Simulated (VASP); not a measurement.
BaZn:

```
Ba Zn
1.0
     4.07851    0.00000    0.00000
     0.00000    4.07851    0.00000
     0.00000    0.00000    4.07851
Ba Zn
1 1
Direct
  0.00000 0.00000 0.00000
  0.50000 0.50000 0.50000
```

The cell comes from a database or a generator and needn't be the stable form of this composition.

- Program: VASP 6.6.1
- Task: relaxation of cell and atoms
- Functional: PBEsol
- Potentials or basis: VASP PAW PBE potentials, release 64 (Ba_sv, Zn)
- Cutoff: 600 eV
- k mesh: 10 × 10 × 10
- Occupations: gaussian, width 0.1 eV
- Spin: no spin polarisation

At the start: pressure -1.1 GPa; volume 33.92 Å³/atom.

Task: How do energy, volume and symmetry change on relaxing?

Result: Over 4 steps the energy falls by 6.0 meV/atom and the volume is 32.25 Å³/atom (-4.9 %); space group Pm-3m (No. 221, to 0.05 Å).

Step by step:
| step | energy change (eV) | largest force (eV/Å) | pressure (GPa) | volume (Å³) |
| --- | --- | --- | --- | --- |
| 1 | 0.0000 | 0.0000 | -1.10 | 67.84 |
| 2 | -0.0107 | 0.0000 | -0.38 | 65.58 |
| 3 | -0.0121 | 0.0000 | -0.05 | 64.64 |
| 4 | -0.0121 | 0.0000 | 0.02 | 64.50 |

Final structure:
```xyz
2
Lattice="4.0105 0.0000 0.0000 0.0000 4.0105 0.0000 0.0000 0.0000 4.0105" Properties=species:S:1:pos:R:3 pbc="T T T"
Ba    0.0000    0.0000    0.0000
Zn    2.0052    2.0052    2.0052
```

Caveat: the PAW data sets were made with another functional, which shifts forces and pressure a little.

Timing: the PBEsol cell relaxation behind this (2 atoms in its input) took 3 min of wall time on one MPI rank of Intel Xeon Platinum 8259CL (Skylake/Cascade Lake). Command: `mpirun -np 1 vasp_std > vasp.out`. The host was shared, so the time is rough.
